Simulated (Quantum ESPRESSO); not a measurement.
## LiMnAs under changes of volume

One of the cells (18.715 Å³/atom); the others are scaled copies at fixed shape and fractional positions:

```xyz
6
Lattice="4.2630 0.0000 0.0000 0.0000 4.2630 0.0000 0.0000 0.0000 6.1790" Properties=species:S:1:pos:R:3 pbc="T T T"
As    2.1315    0.0000    1.4953
As    0.0000    2.1315    4.6837
Mn    2.1315    2.1315    0.0000
Mn    0.0000    0.0000    0.0000
Li    2.1315    2.1315    3.0895
Li    0.0000    0.0000    3.0895
```

- Program: Quantum ESPRESSO 7.5
- Functional: PBEsol
- Potentials or basis: GBRV 1.5 PBEsol
- Cutoff: 612 eV
- Density cutoff: 4898 eV
- k mesh: 6 × 6 × 5
- Occupations: fermi-dirac, width 0.05 eV
- Spin: collinear spin, ferromagnetic start
- Starting moments: [0.0, 0.0, 4.0, 4.0, 0.0, 0.0] μB

| volume (Å³/atom) | energy over the lowest point (meV/atom) | pressure (GPa) | moment (μB per cell) |
| --- | --- | --- | --- |
| 17.592 | 0.00 | -3.1 | 7.61 |
| 17.967 | 7.74 | -3.7 | 7.84 |
| 18.341 | 16.68 | -4.0 | 8.09 |
| 18.715 | 26.13 | -4.3 | 8.33 |
| 19.090 | 36.46 | -4.8 | 8.50 |
| 19.464 | 48.20 | -5.3 | 8.64 |
| 19.838 | ? | ? | ? |

Problem. What does the run at 19.838 Å³/atom give?

Solution. Energy over the lowest point 61.05 meV/atom; pressure -5.7 GPa; moment 8.80 μB per cell.

Worked out: A Birch-Murnaghan fit of order 3 (a polynomial in V^(-2/3)) to the other rows has no minimum within the range. It gives 60.80 meV/atom at 19.838 Å³/atom, against the run's 61.05, and -dE/dV = -5.7 GPa, against -5.7. A parabola through the other rows of the moment, of slope 0.306 μB per Å³/atom there, extrapolates to 8.78 μB, against the run's 8.80.

Energies are extrapolated to zero smearing.

Caveats: only a ferromagnetic start was run, and an antiferromagnetic order may lie lower in energy.

Time and hardware: 7 timed runs behind this (PBEsol single point; inputs of 6 atoms) took 2 to 2.3 min of wall time each (median 2.2 min), on 2 MPI ranks of Arm Neoverse V2. Launch command: `OMP_NUM_THREADS=1 mpirun -n 2 pw.x -nk 2 -in pw.in > pw.out`. The hosts were shared with other jobs, which can slow a run.
